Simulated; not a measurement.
# Li₂CuO₂: axial (c/a) deformation path

All numbers below come from DFT PBE+U, scalar-relativistic, plane waves, PAW. Settings: plane waves to 420 eV, k-mesh 14×14×14 (Γ-centred), Gaussian smearing 0.05 eV. U_eff on d shells: Cu 4 eV. Collinear spins, started from moments 0.0, 0.0, 0.7, 0.2, 0.2 μB in atom order; the magnetic state may not be the lowest. Energies are free energies at this smearing, counted from the undisturbed cell; pressure is positive in compression.

The undisturbed cell (relaxed at this level; it needn't be the usual structure):

```
Li Cu O
1.0
    -1.45193    1.85325    4.68587
     1.45193   -1.85325    4.68587
     1.45193    1.85325   -4.68587
Li Cu O
2 1 2
Cartesian
  0.0000 1.8532 2.7099
  1.4519 0.0000 1.9759
  0.0000 1.8532 0.0000
  0.0000 0.0000 3.3327
  0.0000 0.0000 6.0391
```

At fixed volume and fractional coordinates, lengths along (0.000, 0.000, 1.000) are scaled against those across it; ρ is that ratio over its starting value.

```
    ρ  ΔE (meV/atom) pressure (GPa) gap on the mesh (eV)
0.850              ?               ?                  0.52
0.920           19.7             1.3                  0.61
1.000            0.0             0.0                  0.63
1.100           25.7            -1.3                  0.52
1.200           94.1            -2.2                  0.29
```

Question: Give the withheld values.

Answer: ΔE (meV/atom) at ρ = 0.850: 75.7; pressure (GPa) at ρ = 0.850: 2.6.

Time and hardware: 5 of the runs behind this (PBE+U single point; inputs of 5 atoms) took 2 to 3 min of wall time each (median 2.6 min), on one thread (processor not recorded). The program was a development build.
